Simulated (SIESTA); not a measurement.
The system is LiSi.

```
CELL_PARAMETERS angstrom
0.00000 3.11061 3.11061
3.11061 0.00000 3.11061
3.11061 3.11061 0.00000
ATOMIC_POSITIONS crystal
Si 0.50000 0.50000 0.50000
Si 0.75000 0.75000 0.75000
Li 0.25000 0.25000 0.25000
Li 0.00000 0.00000 0.00000
```

The cell comes from a database or a generator and needn't be the stable form of this composition.

```yaml
Program: SIESTA 5.4.2
Task: single point
Functional: PBE
Potentials_or_basis: PseudoDojo 0.4 standard (PBE files)
Basis: DZP (energy shift 0.003 Ry; two zetas on semicore shells)
Grid_cutoff: 800 Ry
Energy_shift: 0.003 Ry
k_mesh: 7 × 7 × 7
Occupations: fermi-dirac, width 0.05 eV
Spin: no spin polarisation
```

On this cell: pressure 0.2 GPa; largest force zero by symmetry; band gap on the k mesh none (metal or under the smearing width).

The same run follows on a disturbed copy (atoms moved at random, drawn with an rms of 0.05 Å):

```
Si Li
1.0
     0.00000    3.11061    3.11061
     3.11061    0.00000    3.11061
     3.11061    3.11061    0.00000
Si Li
2 2
Direct
  0.52486 0.49130 0.47061
  0.75996 0.75091 0.74033
  0.26223 0.25140 0.23723
  0.00032 0.99107 0.00249
```

What changes?

The energy (extrapolated to zero smearing) moves by +0.9 meV/atom; pressure 0.2 GPa; largest force 0.171 eV/Å; band gap on the k mesh none (metal or under the smearing width).

Forces in eV/Å, atoms in the order of the input:
```
Si  -0.001 -0.037  0.042
Si   0.113  0.051 -0.117
Li  -0.104 -0.009 -0.057
Li  -0.007 -0.005  0.133
```

Stress tensor (GPa, compression positive):
```
 0.45  0.19 -0.07
 0.19  0.08 -0.02
-0.07 -0.02  0.00
```

Caveats: the basis of atomic orbitals isn't converged, which shifts pressures, moduli and gaps.

Run times: of two timed runs behind this (PBE single point; inputs of 4 atoms), the shorter took 77 s of wall time and the longer 83 s, on one thread of Arm Neoverse V2. Launch command of the longer: `siesta LiSi.fdf > LiSi.out 2>&1`. The hosts were shared, so the times are rough.
